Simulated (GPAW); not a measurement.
The system is Fe3Ge.

```
Ge Fe
1.0
     0.00000    2.87559    2.87559
     2.87559    0.00000    2.87559
     2.87559    2.87559    0.00000
Ge Fe
1 3
Direct
  0.00000 0.00000 0.00000
  0.75000 0.75000 0.75000
  0.25000 0.25000 0.25000
  0.50000 0.50000 0.50000
```

The cell comes from a database or a generator and needn't be the stable form of this composition.

- Program: GPAW 26.7.0
- Task: relaxation of cell and atoms
- Functional: PBEsol
- Dispersion: D3(BJ)
- Potentials or basis: PAW data sets generated in the run's folder for this functional
- Cutoff: 600 eV
- Basis: pw
- k mesh: 7 × 7 × 7
- Occupations: fermi-dirac, width 0.05 eV
- Spin: collinear spin, ferromagnetic start
- Starting moments: [0.0, 3.0, 3.0, 3.0] μB

At the start: pressure -13.9 GPa; volume 11.89 Å³/atom.

Question: Where does the relaxation end?

Answer: Over 5 steps the energy falls by 44.6 meV/atom and the volume is 11.03 Å³/atom (-7.2 %); space group Fm-3m (No. 225, to 0.05 Å); moment 5.05 μB per cell.

The path:
```csv
step,energy change (eV),largest force (eV/Å),pressure (GPa),volume (Å³)
1,0.0000,0.0000,-13.94,47.56
2,-0.0472,0.0000,-13.00,47.03
3,-0.0106,0.0000,18.82,41.24
4,-0.1774,0.0000,-1.50,44.38
5,-0.1783,0.0000,-0.10,44.13
```

Final structure:
```
Ge Fe
1.0
     0.00000    2.80472    2.80472
     2.80472    0.00000    2.80472
     2.80472    2.80472    0.00000
Ge Fe
1 3
Cartesian
  0.0000 0.0000 0.0000
  4.2071 4.2071 4.2071
  1.4024 1.4024 1.4024
  2.8047 2.8047 2.8047
```

Caveat: each step starts from the last one's moments, so a moment once lost doesn't come back; the real-space grid changes only in steps as the cell moves; pairwise dispersion overbinds metals, which lowers pressure and volume.

Timing: the PBEsol+D3(BJ) cell relaxation behind this (4 atoms in its input) needed 5.3 min of wall time on one thread of Intel Xeon Platinum 8259CL (Skylake/Cascade Lake). The host was shared with other jobs, which can slow a run.
